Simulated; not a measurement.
Li2Se with Cu replacing Li: Gradients around a point defect

Defect: Cu replacing Li, neutral cell, 24 atoms; a supercell of Li2Se (antifluorite type, Fm-3m) built from a Materials Project structure (computed, not necessarily an observed phase), with the ions relaxed around the defect (PBE).

```cif
data_Li15CuSe8
_symmetry_space_group_name_H-M 'F-43m'
_symmetry_Int_Tables_number 216
_cell_length_a 11.9042
_cell_length_b 11.9042
_cell_length_c 11.9042
_cell_angle_alpha 90.000
_cell_angle_beta 90.000
_cell_angle_gamma 90.000
loop_
_atom_site_label
_atom_site_type_symbol
_atom_site_symmetry_multiplicity
_atom_site_Wyckoff_symbol
_atom_site_fract_x
_atom_site_fract_y
_atom_site_fract_z
Cu Cu 4 d 0.7500 0.7500 0.7500
Li2 Li 24 f 0.0000 0.7512 0.0000
Li8 Li 4 c 0.2500 0.2500 0.2500
Li9 Li 4 a 0.5000 0.0000 0.5000
Li10 Li 24 g 0.7500 0.9973 0.7500
Li16 Li 4 b 0.0000 0.5000 0.0000
Se17 Se 16 e 0.3748 0.1252 0.3748
Se20 Se 16 e 0.8741 0.8741 0.6259
```

One atom of each set is listed; the run and its k-mesh use a cell of 24 atoms with edges of 8.42, 8.42, 8.42 Å.

Method: Kohn–Sham DFT, PBE, plane waves and PAW, scalar-relativistic, 420 eV cutoff, Γ-centred 3×3×3 k-points, Fermi–Dirac smearing 0.01 eV.

Conventions: |V_zz| ≥ |V_yy| ≥ |V_xx|, η = (V_xx − V_yy)/V_zz, C_Q = eQV_zz/h.

Moments used: Q(63Cu) = -220.0 mb; Q(7Li) = -40.10 mb. A dash for C_Q marks nuclei without such a moment.

Question: List the sites by distance from the defect with their parameters.

Answer: The run is not spin-polarised.

| site | atoms alike | distance (Å) | to the next image (Å) | V_zz (10²¹ V/m²) | η | C_Q (MHz) |
| --- | --- | --- | --- | --- | --- | --- |
| Cu | 1 | 0.00 | 8.42 | 0.00 | – | 0 |
| Se20 | 4 | 2.56 | 6.50 | 8.70 | 0.00 | – |
| Li10 | 6 | 2.94 | 6.67 | -0.014 | 0.53 | 0.013 |
| Li2 | 6 | 4.21 | 4.21 | -0.009 | 0.18 | 0.009 |
| Se17 | 4 | 4.94 | 4.94 | -0.36 | 0.00 | – |
| Li9 | 1 | 5.15 | 5.15 | 0.00 | – | 0 |
| Li8 | 1 | 5.95 | 5.95 | 0.00 | – | 0 |

The nearest sites are listed, then the nearest (where missing) and the farthest of each element: 7 of 8 sites.

In the pure host every site is cubic and has no gradient, so all of these come from the defect and its images; values under about 0.05 can also be noise of the relaxation.

The impurity has 4 Se at 2.56 Å.

The defect repeats with the cell of 24 atoms, so it feels its images. Li2, Se17, Li9 and Li8 lie about as near to a second image as to the first, so V_zz and η there (zeros too) aren't those beside a lone defect. The relaxation keeps the site symmetry -43m of the start, so the impurity can't leave its site; a start off the site could end lower.

The relaxation (2 steps) took 52 s of wall time (52 s of CPU time) and 0.81 GiB at its peak, on 1 thread of Arm Neoverse V1 (aarch64; 8 cores open to the job, memory cap 2.5 GiB, no GPU), a shared host with a load of 0.4 a core.
